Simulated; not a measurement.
# Ba2N (R-3m): reference runs

How does Ba2N come out in PBE? The cell is run as given and disturbed, then over a range of volumes.

Everything below comes from runs of the program. Logs are shortened: lines on timing, memory, paths and dates and some standing lists are left out, and cuts for length are marked.

**1. Starting point**

Symmetry: R-3m, No. 166, trigonal system. The conventional cell has a = 4.029 Å, b = 4.029 Å, c = 22.425 Å, α = 90.00°, β = 90.00°, γ = 120.00°. Ba (site symmetry 3m) has 3 N at 2.77 Å as nearest neighbours. N (site symmetry -3m) is surrounded by 6 Ba at 2.77 Å.

**2. Single point, PBE**

File input.yaml:

```yaml
crystal:
  lattice:
    - [2.0145, 1.1630721173, 7.475]
    - [-2.0145, 1.1630721173, 7.475]
    - [0.0, -2.3261442346, 7.475]
  atoms:
    - { symbol: Ba, position: [0.73353, 0.73353, 0.73353] }
    - { symbol: Ba, position: [0.26647, 0.26647, 0.26647] }
    - { symbol: "N", position: [0.0, 0.0, 0.0] }
hamiltonian:
  xc: pbe
  pseudopotentials: { kind: paw }
kpoints:
  mp_grid: { grid: [8, 8, 8] }
scf:
  occupations: { method: fermi_dirac, width: 0.05 }
output:
  forces: true
  stress: true
  eigenvalues: true
```

Potentials or basis: built-in PAW.

The run is started by

```sh
$ dft run input.yaml --threads 2 --pin off --max-ram 5120MiB --backend cpu --events-out ev --progress --plain --runs-dir out
```

The log of the run:

```text
Warning: RAYON_NUM_THREADS=2 ignored (pool sized by the plan → 2); use --threads N
basis.fft_grid_basis auto: the FFT boxes are laid along the combinations [[1, 0, -1], [0, 1, -1], [0, 0, 1]] of the cell's own vectors, 4.029, 4.029 and 7.829 Å long. The dense box has 27×27×54 points. Along the cell's own vectors, as sized, it would have 54×54×54, 4.00 times as many. Of the 12 symmetry operations that the crystal satisfies within crystal.symmetry.tolerance (time reversal apart; of a slab, those that keep its plane) the dense box along the cell's own vectors carries 12, and the one as laid loses 8 of those. basis.fft_grid_basis: typed keeps the cell's own vectors: state it where this run's energies or levels are differenced outside the engine with another run's, or held beside a run that keeps those vectors.
Engine: dft, aarch64-unknown-linux-gnu
Pseudopotentials: kind: paw
Pseudopotential: Ba, paw, valence charge 10, recommended cutoff 420 eV (normal), Ba.paw
Pseudopotential: N, paw, valence charge 5, recommended cutoff 420 eV (normal), N.paw
Functional definition: PBE
  parameter kappa = 0.804
  parameter beta = 0.06672455060314922
  exchange = pbe_x(kappa = kappa, mu = beta*pi^2/3)
  correlation = pbe_c(beta = beta)
Crystal: 3 atoms, lattice volume = 105.084 Å³
Basis set: ecut = 420 eV, 2047 PW (Γ), FFT grids on a1−a3, a2−a3, a3, exchange–correlation on 54×54×108 points (8 copies of the dense FFT grid, shifted against one another)
Bands: 17, of which v1, the nominal top of the filled ones, is band 13 counted from 1 (12 counted from 0)
Symmetry: 12 space group operations
Space group: R-3m (ITA 166), of the structure as read, at distance tolerance 4.7e-5 Å
k-points: 65 of 512
Non-local potential: Ba, projectors of the file, l = 0: 3, l = 1: 2, l = 2: 2, l = 3: 2
Non-local potential: N, projectors of the file, l = 0: 2, l = 1: 2, l = 2: 1
PAW form: soft (Blöchl's): semilocal exchange-correlation on the pseudo side does not see the compensation charge
PAW one-centre angular grid: Ba, 194 points (default); XC on 64 Gauss nodes
PAW one-centre angular grid: N, 110 points (default); XC on 64 Gauss nodes
Initial density: superposition of atomic densities (neutral atoms: chi_scale 0, normalization atom), corrected by the library's trained network
Initial wavefunctions: pseudopotential atomic-orbital guess
Functional: x = pbe(κ = 0.804, μ = 0.2195149727645171), c = pbe(β = 0.06672455060314922)
SCF iter   1: F=—  HF=-12284.417970 eV  |F-HF|=—  |Δ(HF+E_count)|=         —  Δρ=4.02e-3  dr2=4.60e-2  ethr=1.77e-3  ⟨swp⟩=7.2  Hψ=7044  notcnv=0
preconditioner: auto → Kerker (q_TF=auto, 2.148 Å⁻¹)  [metal: Δε(μ)=0.011 eV  Ē_g=10.972 eV  σ=0.050 eV  W_gap=0.05  n_scr=22 (ndim 8)  ℏωp=16.6 eV  f_vac=0.000  D(μ)=2.13/eV (n_scr^D=16)]
SCF iter   2: F=—  HF=-12284.412423 eV  |F-HF|=—  |Δ(HF+E_count)|=   5.55e-3  Δρ=2.29e-3  dr2=1.05e-2  ethr=1.84e-4  ⟨swp⟩=2.1  Hψ=2099  notcnv=0
SCF iter   3: F=—  HF=-12284.411304 eV  |F-HF|=—  |Δ(HF+E_count)|=   1.12e-3  Δρ=9.07e-4  dr2=7.16e-3  ethr=4.18e-5  ⟨swp⟩=2.0  Hψ=1294  notcnv=0
SCF iter   4: F=—  HF=-12284.410232 eV  |F-HF|=—  |Δ(HF+E_count)|=   1.07e-3  Δρ=4.38e-4  dr2=1.14e-3  ethr=2.86e-5  ⟨swp⟩=1.6  Hψ=1147  notcnv=0
SCF iter   5: F=—  HF=-12284.410026 eV  |F-HF|=—  |Δ(HF+E_count)|=   2.07e-4  Δρ=1.80e-4  dr2=9.16e-5  ethr=4.57e-6  ⟨swp⟩=2.4  Hψ=1557  notcnv=0
SCF iter   6: F=—  HF=-12284.410019 eV  |F-HF|=—  |Δ(HF+E_count)|=   6.22e-6  Δρ=5.05e-5  dr2=1.37e-5  ethr=3.66e-7  ⟨swp⟩=2.6  Hψ=1926  notcnv=0
SCF iter   7: F=—  HF=-12284.410017 eV  |F-HF|=—  |Δ(HF+E_count)|=   2.47e-6  Δρ=1.12e-5  dr2=2.64e-7  ethr=5.49e-8  ⟨swp⟩=2.2  Hψ=1650  notcnv=0
SCF iter   8: F=-12284.410017 eV  HF=-12284.410017 eV  |F-HF|=7.00e-9  |Δ(HF+E_count)|=   1.35e-7  Δρ=3.38e-6  dr2=2.67e-8  ethr=4.00e-10  ⟨swp⟩=6.1  Hψ=5756  notcnv=0
SCF 1 converged in 8 iterations: F = -12284.410017 eV  dr2 = 2.67e-8
SCF converged after 8 iterations
Free energy (F): -12284.410017 eV
Harris-Foulkes:  -12284.410017 eV  (|F-HF|=7.00e-9)
Internal energy: -12284.392317 eV  (E = F + TS)
E sigma→0 (E₀):  -12284.401167 eV
Entropy (-TS):   -0.017700 eV (-5.900 meV/atom)
Fermi energy:    7.843537 eV
--- Per-component energies (eV) ---
  E_band       = -111.835441
  E_kinetic    = 465.191602
  E_local      = -1202.576251  (includes V_loc(G=0)·N_el)
  E_nonlocal   = 160.310248
  E_hartree    = 451.554392
  E_xc         = -396.566897
  E_vxc        = -348.140309  (∫ρ·V_xc dr)
  E_paw        = -10578.268916  (= ΣΔE_a)
  E_vpaw       = -89.728483  (= ΣTr[D̂ρ^β])
  E_aug_tail   = 0.000085  (compensation charges beyond the density's cutoff)
  E_ewald      = -1184.036579
  E_smearing   = -0.017700  (= −TS)
  E_closure    = 0.000000  (closes the sum)
  Σ components = -12284.410017   (vs F -12284.410017, Δ=0.00e0)
--- Forces (eV/Å), atoms counted from 1 ---
  atom   1  Ba    -0.00000000    -0.00000000    -0.12207405
  atom   2  Ba     0.00000000     0.00000000     0.12207405
  atom   3  N      0.00000000    -0.00000000     0.00000000
  max |Σ_I F_I| component: 1.39e-17 eV/Å
--- Stress (GPa, compression-positive) ---
       -0.108112       0.000000      -0.000000
        0.000000      -0.108112       0.000000
       -0.000000       0.000000       0.065229
  P = ⅓ Tr σ = -0.0503 GPa (-0.503 kbar)
--- Band table (eV; the first three rows and the last of 65) ---
  k-point 0: bands = ["-20.3370", "-20.1795", "-6.7327", "-5.1534", "-5.1534", "-5.0812", "-5.0429", "-5.0429", "-3.3320", "5.0951", "5.9001", "5.9001", "6.3237", "9.5495", "9.7801", "10.2813", "10.2813"]
  k-point 1: bands = ["-20.3160", "-20.1694", "-6.7064", "-5.3628", "-5.2125", "-5.2095", "-5.0597", "-5.0555", "-3.2542", "5.3323", "5.6313", "5.9680", "6.8738", "9.2621", "9.7531", "10.0950", "10.4937"]
  k-point 2: bands = ["-20.2628", "-20.1467", "-6.7031", "-5.7430", "-5.4614", "-5.3255", "-5.1017", "-5.0856", "-3.2061", "5.4799", "5.9777", "6.1007", "7.3805", "8.6956", "9.6200", "10.2395", "10.6524"]
  k-point 64: bands = ["-20.3327", "-20.1841", "-6.6782", "-5.1938", "-5.1490", "-5.1490", "-5.0475", "-5.0475", "-3.2774", "4.9807", "5.9062", "5.9062", "7.1321", "8.2491", "10.0008", "10.3525", "10.3525"]
```

It took 3.2 s on 2 threads of Arm Neoverse V2, shared host; peak memory 0.4 GiB.

Results:

```
Free energy            : -12284.4100 eV
Pressure               : -0.1 GPa
Largest force          : 0.122 eV/Å
Band gap on the k mesh : none (metal or under the smearing width)
```

Forces on the atoms (eV/Å):
```
Ba   0.000  0.000 -0.122
Ba   0.000  0.000  0.122
N    0.000  0.000  0.000
```

Stress tensor (GPa, compression positive):
```
-0.11  0.00  0.00
 0.00 -0.11  0.00
 0.00  0.00  0.07
```

Levels at points of the mesh, in eV from the Fermi level:
```
              k point  band 9  band 10  band 11  band 12  band 13  band 14  band 15  band 16  band 17
   (0.00, 0.00, 0.00)  -11.18    -2.75    -1.94    -1.94    -1.52     1.71     1.94     2.44     2.44
  (0.00, 0.00, -0.50)  -11.17    -2.24    -1.63    -1.52     0.16     0.71     1.35     2.21     2.70
 (0.00, -0.50, -0.50)  -11.19    -2.37    -1.66    -1.54    -0.07     0.51     1.35     2.60     4.06
(-0.50, -0.50, -0.50)  -11.12    -2.86    -1.94    -1.94    -0.71     0.41     2.16     2.51     2.51
```

The run has no spin-orbit coupling, so splittings on Ba are missing.

**3. Single point, PBE (atoms moved at random, drawn with an rms of 0.05 Å)**

Changes to input.yaml since step 2:

```diff
@@ -6,5 +6,5 @@
   atoms:
-    - { symbol: Ba, position: [0.73353, 0.73353, 0.73353] }
-    - { symbol: Ba, position: [0.26647, 0.26647, 0.26647] }
-    - { symbol: "N", position: [0.0, 0.0, 0.0] }
+    - { symbol: Ba, position: [0.72997, 0.746416, 0.7236] }
+    - { symbol: Ba, position: [0.263531, 0.26839, 0.269918] }
+    - { symbol: "N", position: [-0.014948, -0.00153, 0.019005] }
 hamiltonian:
```

Potentials or basis: built-in PAW.

The run is started by

```sh
$ dft run input.yaml --threads 2 --pin off --max-ram 5120MiB --backend cpu --events-out ev --progress --plain --runs-dir out
```

It took 19 s on 2 threads of Arm Neoverse V2, shared host; peak memory 0.64 GiB.

The run converged. Its results:

```yaml
Free_energy: -12284.4063 eV
Pressure: 0.2 GPa
Largest_force: 0.128 eV/Å
Band_gap_on_the_k_mesh: none (metal or under the smearing width)
```

Forces in eV/Å, atoms in the order of the input:
```
Ba   0.015 -0.100  0.027
Ba  -0.025 -0.005  0.047
N    0.009  0.105 -0.074
```

Stress tensor (GPa, compression positive):
```
 0.10 -0.03  0.09
-0.03  0.00 -0.21
 0.09 -0.21  0.45
```

Levels at points of the mesh, in eV from the Fermi level:
```csv
k point,band 9,band 10,band 11,band 12,band 13,band 14,band 15,band 16,band 17
"(0.00, 0.00, 0.00)",-11.18,-2.78,-2.00,-1.99,-1.51,1.71,1.91,2.42,2.44
"(0.00, 0.00, -0.50)",-11.16,-2.26,-1.65,-1.49,0.13,0.73,1.32,2.20,2.72
"(0.00, -0.50, 0.00)",-11.17,-2.27,-1.69,-1.55,0.20,0.71,1.36,2.25,2.63
"(0.00, -0.50, -0.50)",-11.18,-2.39,-1.70,-1.54,-0.06,0.52,1.35,2.60,4.04
"(-0.50, 0.00, 0.00)",-11.16,-2.27,-1.67,-1.52,0.17,0.72,1.34,2.23,2.67
"(-0.50, 0.00, -0.50)",-11.19,-2.39,-1.72,-1.56,-0.06,0.53,1.35,2.63,4.06
"(-0.50, -0.50, 0.00)",-11.17,-2.37,-1.68,-1.52,-0.08,0.52,1.34,2.56,4.03
"(-0.50, -0.50, -0.50)",-11.13,-2.89,-1.99,-1.98,-0.72,0.41,2.10,2.50,2.52
```

Spin-orbit coupling is left out, which matters for the levels of Ba.

**4. Single point, PBE, 32.93 Å³/atom (volume scaled by 0.94)**

File input.yaml:

```yaml
crystal:
  lattice:
    - [1.973376216, 1.1393292895, 7.3224061626]
    - [-1.973376216, 1.1393292895, 7.3224061626]
    - [0.0, -2.2786585791, 7.3224061626]
  atoms:
    - { symbol: Ba, position: [0.73353, 0.73353, 0.73353] }
    - { symbol: Ba, position: [0.26647, 0.26647, 0.26647] }
    - { symbol: "N", position: [0.0, 0.0, 0.0] }
hamiltonian:
  xc: pbe
  pseudopotentials: { kind: paw }
kpoints:
  mp_grid: { grid: [8, 8, 8] }
scf:
  occupations: { method: fermi_dirac, width: 0.05 }
output:
  forces: true
  stress: true
  eigenvalues: true
```

The run is started by

```sh
$ dft run input.yaml --threads 2 --pin off --max-ram 5120MiB --backend cpu --events-out ev --progress --plain --runs-dir out
```

Wall time 2.9 s (2 threads of Arm Neoverse V2, shared host); peak memory 0.39 GiB.

It converged, with:

| Item | Value |
| --- | --- |
| Free energy | -12284.3730 eV |
| Pressure | 2.0 GPa |
| Largest force | 0.217 eV/Å |
| Band gap on the k mesh | none (metal or under the smearing width) |

[end of part 1 of 2]
